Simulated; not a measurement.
The calculation used DFT PBE, scalar-relativistic, plane waves, PAW. Settings: cutoff 420 eV, Γ-centred meshes spaced at most about 0.3 Å⁻¹ (2π included), Gaussian smearing. No spin polarisation.

Temperature and zero-point effects are left out.

Two forms of AlIn₂N₃ were relaxed alike.

A.

```xyz
6
Lattice="3.4110 0.0000 0.0000 -1.7055 2.9540 0.0000 0.0000 0.0000 8.4502" Properties=species:S:1:pos:R:3 pbc="T T T"
Al    0.0000    0.0000    2.7876
In    0.0000    1.9693    0.0824
In    1.7055    0.9847    5.5328
N     0.0000    1.9693    6.3716
N     1.7055    0.9847    3.3255
N     0.0000    0.0000    0.9130
```

B.

```xyz
6
Lattice="-1.7008 1.7008 7.2830 1.7008 -1.7008 7.2830 1.7008 1.7008 -7.2830" Properties=species:S:1:pos:R:3 pbc="T T T"
Al    0.0000    0.0000    0.0000
In    0.0000    0.0000    9.5913
In    0.0000    0.0000    4.9747
N     1.7008    0.0000    6.3261
N     1.7008    0.0000    0.9569
N     0.0000    1.7008    3.6415
```

Problem. Which form is favoured at zero pressure, and by what margin per atom?

Solution. B is lower, by 45 meV/atom. A has Al and In ordered on zinc blende sites, space group P3m1 (No. 156), 14.2 Å³/atom and a gap of 0.27 eV on its mesh; B has Al and In ordered on zinc blende sites, space group I-4m2 (No. 119), 14.0 Å³/atom and a gap of 0.42 eV. In A, Al is surrounded by 1 N at 1.87 Å and 3 N at 2.04 Å; In on its first site has 4 N at 2.14–2.16 Å; N on its first site has 4 In at 2.14–2.16 Å; 3 more sites not described. In B, Al has 4 N at 1.95 Å; around In lie 4 N at 2.16–2.17 Å; N on a site of symmetry 2mm has 2 Al at 1.95 Å and 2 In at 2.17 Å; 1 more site not described. Both come from invented guesses. The lowest form computed isn't among them: it has Al and In ordered on wurtzite sites, space group Cmc2_1 (No. 36), 14.0 Å³/atom, is reached from a Materials Project cell and lies 57 meV/atom below the best shown.

Kohn–Sham gaps at this level usually fall short of measured ones. Cells relaxed within their symmetry can be saddle points. Some types were kept out of the candidates beforehand, so the set may lack a known form.
